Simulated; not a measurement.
Te3As2: F interstitial

All numbers below come from DFT PBEsol, scalar-relativistic, plane waves, PAW. Settings: 420 eV cutoff, 2×2×2 k-mesh, shifted by half a step, Gaussian smearing of 0.02 eV, collinear spin.

Host crystal, relaxed:

```yaml
crystal:
  lattice:
    - [7.07092, -2.01272, -0.06306]
    - [7.07092, 2.01272, -0.06306]
    - [-0.95456, 0.00000, 9.69512]
  atoms:
    - { symbol: Te, position: [0.02938, 0.02938, 0.28551] }
    - { symbol: Te, position: [0.97062, 0.97062, 0.71449] }
    - { symbol: Te, position: [0.78165, 0.78165, 0.34071] }
    - { symbol: Te, position: [0.21835, 0.21835, 0.65929] }
    - { symbol: Te, position: [0.37661, 0.37661, 0.03810] }
    - { symbol: Te, position: [0.62339, 0.62339, 0.96190] }
    - { symbol: As, position: [0.20048, 0.20048, 0.14151] }
    - { symbol: As, position: [0.79952, 0.79952, 0.85849] }
    - { symbol: As, position: [0.61544, 0.61544, 0.44782] }
    - { symbol: As, position: [0.38456, 0.38456, 0.55218] }
```

Supercell of 30 atoms, rows in host cell vectors: -1 2 0; 2 -1 0; 0 0 -1. Atoms relax at the host's cell, keeping the symmetry that the supercell leaves at the site. The cell is small, so energies carry finite-size errors of tenths of an eV. The host's Kohn–Sham gap is 0.22 eV. Atoms are taken from and returned to the elements' standard states.

Spin-orbit coupling is left out, which matters for the bands and energies of heavy elements. The starting moments were lost, and the run ended without a moment.

Defect: F interstitial at (0.000, 0.000, 0.000) of the host cell.

**Question.** What is the formation energy of the neutral defect?

**Answer.** -1.34 eV.

**Question.** Does the neutral defect carry a moment, and how do its surroundings relax?

**Answer.** It adds no moment. The nearest neighbours before are 4 Te at 2.71 Å, 2 Te at 2.77 Å, 2 As at 3.02 Å; after relaxation the atoms near the site are 4 Te at 2.72 Å, 2 Te at 2.86 Å, 2 As at 2.98 Å; the largest move is 0.09 Å.

Cost: 5 of the runs behind this (inputs of 2 to 31 atoms) took 1.4 to 65 s of wall time each (median 6.3 s), on 4 threads of AMD EPYC 9R45 (Zen 5), where recorded. Of these: PBEsol single point (30 atoms), 8.1 s; PBEsol relaxation (31 atoms), 65 s. Launch command of the longest: `dft run input.yaml --threads 4 --pin off --max-ram 10240MiB --backend cpu --events-out ev --progress --plain --runs-dir out`. This isn't a like-for-like benchmark. Some machines were shared with other jobs. The program was a development build.
